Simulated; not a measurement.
# Ba: frozen-core PAW against all-electron methods

```
Ba
1.0
    -2.50000    2.50000    2.50000
     2.50000   -2.50000    2.50000
     2.50000    2.50000   -2.50000
Ba
1
Cartesian
  0.0000 0.0000 0.0000
```

Structure: COD 9008528, as refined from experiment and not relaxed.

Spin–orbit coupling is left out, though it moves levels of the heavy atoms by tenths of an eV or more.

Methods: DFT, r2SCAN, PAW with the program's default frozen-core files, scalar-relativistic; DFT, r2SCAN, all-electron LAPW, scalar-relativistic.

For PAW: a Γ-centred 10×10×10 k mesh, Fermi–Dirac smearing of 0.05 eV, cutoff 500 eV, no spin polarisation; the PAW files were made with PBE, and the program remakes their frozen cores for this functional. LAPW targets a basis error of 0.5 meV/atom. The runs share mesh, smearing and spin set-up. Plane-wave (PAW) pressures include the program's estimate of the Pulay term.

Stress and pressure are positive in compression.

Levels count from the Fermi level.

| quantity | PAW | LAPW |
| --- | --- | --- |
| pressure (GPa) | 0.36 | 0.36 |
| highest filled level at H (eV) | -0.630 | -0.630 |
| lowest empty level at H (eV) | 4.409 | 4.410 |
| highest filled level at N (eV) | -0.867 | -0.868 |
| lowest empty level at N (eV) | 0.892 | 0.891 |
| highest filled level at Γ (eV) | -2.857 | -2.857 |
| lowest empty level at Γ (eV) | 2.153 | 2.152 |

PAW's pressure differs from the LAPW value by about 0.01 GPa or less.

Time and hardware: of two timed runs behind this, the shorter needed 5.3 s of wall time and the longer 6.5 s, on one thread of Intel Xeon Platinum 8375C (Ice Lake). Launch command: `dft run input.yaml --threads 1 --pin off --max-ram 2048MiB --backend cpu --events-out ev --progress --plain --runs-dir out`. The hosts were shared, and the program was a development build.
